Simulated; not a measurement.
# Band structure of ScPt

```
Sc Pt
1.0
     3.27000    0.00000    0.00000
     0.00000    3.27000    0.00000
     0.00000    0.00000    3.27000
Sc Pt
1 1
Direct
  0.50000 0.50000 0.50000
  0.00000 0.00000 0.00000
```

Atom numbers follow the list: Sc1, Pt2.

The cell is COD entry 1537628, as deposited and not checked against the literature; nothing was relaxed.

Spin polarisation is left out, and whether a magnetic state lies lower isn't shown here.

No spin–orbit coupling, which matters for the heavy atoms here.

All numbers below come from an electronic-structure code, DFT, PBE, all-electron LAPW, scalar-relativistic.

The runs use a Γ-centred 10×10×10 k mesh, Fermi–Dirac smearing of 0.05 eV, basis error target 0.25 meV/atom, no spin polarisation.

Points in fractions of the reciprocal vectors of this cell: Γ (0, 0, 0), X (0, 0.5, 0), M (0.5, 0.5, 0), R (0.5, 0.5, 0.5). The path joins them by straight lines in the order Γ–X–M–Γ–R–X–R–M; legs that retrace an earlier one aren't tabulated. Energies are in eV from the Fermi level.

Problem. Metal or insulator at this level of theory?

Solution. No gap opens: metallic or semimetallic.

Problem. Tabulate bands 28 to 33, counted from the lowest band of the run, along the path.

Solution. 
```json
{"k (1/Å)": "0.00", "point": "Γ", "band 28": "-2.87", "band 29": "-2.87", "band 30": "1.44", "band 31": "1.44", "band 32": "3.42", "band 33": "3.42"}
{"k (1/Å)": "0.24", "point": "", "band 28": "-2.93", "band 29": "-2.81", "band 30": "1.22", "band 31": "1.48", "band 32": "2.89", "band 33": "2.89"}
{"k (1/Å)": "0.48", "point": "", "band 28": "-3.07", "band 29": "-2.68", "band 30": "0.69", "band 31": "1.27", "band 32": "2.01", "band 33": "2.01"}
{"k (1/Å)": "0.72", "point": "", "band 28": "-3.21", "band 29": "-2.53", "band 30": "0.07", "band 31": "0.12", "band 32": "1.38", "band 33": "1.38"}
{"k (1/Å)": "0.96", "point": "X", "band 28": "-3.26", "band 29": "-2.47", "band 30": "-0.93", "band 31": "-0.13", "band 32": "1.16", "band 33": "1.16"}
{"k (1/Å)": "1.20", "point": "", "band 28": "-2.77", "band 29": "-2.47", "band 30": "-0.99", "band 31": "0.21", "band 32": "1.30", "band 33": "1.58"}
{"k (1/Å)": "1.44", "point": "", "band 28": "-3.32", "band 29": "-1.45", "band 30": "-1.10", "band 31": "1.00", "band 32": "1.45", "band 33": "2.43"}
{"k (1/Å)": "1.68", "point": "", "band 28": "-2.43", "band 29": "-1.11", "band 30": "-0.35", "band 31": "1.05", "band 32": "1.71", "band 33": "3.18"}
{"k (1/Å)": "1.92", "point": "M", "band 28": "-1.62", "band 29": "-0.83", "band 30": "0.26", "band 31": "0.26", "band 32": "1.94", "band 33": "3.48"}
{"k (1/Å)": "2.26", "point": "", "band 28": "-2.65", "band 29": "-2.27", "band 30": "0.43", "band 31": "0.96", "band 32": "1.60", "band 33": "2.81"}
{"k (1/Å)": "2.60", "point": "", "band 28": "-3.37", "band 29": "-2.94", "band 30": "0.82", "band 31": "1.19", "band 32": "1.35", "band 33": "1.95"}
{"k (1/Å)": "2.94", "point": "", "band 28": "-3.01", "band 29": "-2.77", "band 30": "1.20", "band 31": "1.42", "band 32": "2.35", "band 33": "2.46"}
{"k (1/Å)": "3.28", "point": "Γ", "band 28": "-2.87", "band 29": "-2.87", "band 30": "1.44", "band 31": "1.44", "band 32": "3.42", "band 33": "3.42"}
{"k (1/Å)": "3.70", "point": "", "band 28": "-3.11", "band 29": "-2.80", "band 30": "1.30", "band 31": "1.30", "band 32": "1.85", "band 33": "2.86"}
{"k (1/Å)": "4.11", "point": "", "band 28": "-3.67", "band 29": "-3.67", "band 30": "1.19", "band 31": "1.19", "band 32": "2.21", "band 33": "2.21"}
{"k (1/Å)": "4.53", "point": "", "band 28": "-2.76", "band 29": "-2.76", "band 30": "-0.03", "band 31": "-0.03", "band 32": "3.08", "band 33": "3.08"}
{"k (1/Å)": "4.94", "point": "R", "band 28": "-1.56", "band 29": "-1.43", "band 30": "-1.43", "band 31": "-1.43", "band 32": "3.06", "band 33": "3.66"}
{"k (1/Å)": "5.28", "point": "", "band 28": "-2.78", "band 29": "-1.20", "band 30": "-1.18", "band 31": "-0.14", "band 32": "3.10", "band 33": "3.45"}
{"k (1/Å)": "5.62", "point": "", "band 28": "-3.72", "band 29": "-1.21", "band 30": "-1.12", "band 31": "0.80", "band 32": "1.84", "band 33": "3.14"}
{"k (1/Å)": "5.96", "point": "", "band 28": "-3.00", "band 29": "-2.12", "band 30": "-1.02", "band 31": "0.52", "band 32": "1.13", "band 33": "2.19"}
{"k (1/Å)": "6.30", "point": "X", "band 28": "-3.26", "band 29": "-2.47", "band 30": "-0.93", "band 31": "-0.13", "band 32": "1.16", "band 33": "1.16"}
{"k (1/Å)": "7.66", "point": "R", "band 28": "-1.56", "band 29": "-1.43", "band 30": "-1.43", "band 31": "-1.43", "band 32": "3.06", "band 33": "3.66"}
{"k (1/Å)": "7.90", "point": "", "band 28": "-1.57", "band 29": "-1.25", "band 30": "-1.25", "band 31": "-0.83", "band 32": "3.30", "band 33": "3.65"}
{"k (1/Å)": "8.14", "point": "", "band 28": "-1.59", "band 29": "-0.76", "band 30": "-0.76", "band 31": "-0.74", "band 32": "2.63", "band 33": "3.62"}
{"k (1/Å)": "8.38", "point": "", "band 28": "-1.61", "band 29": "-0.79", "band 30": "-0.12", "band 31": "-0.12", "band 32": "2.12", "band 33": "3.59"}
{"k (1/Å)": "8.62", "point": "M", "band 28": "-1.62", "band 29": "-0.83", "band 30": "0.26", "band 31": "0.26", "band 32": "1.94", "band 33": "3.48"}
```

The run behind this (2 atoms in its input) took 39 s on one thread (processor not recorded). The program was a development build.
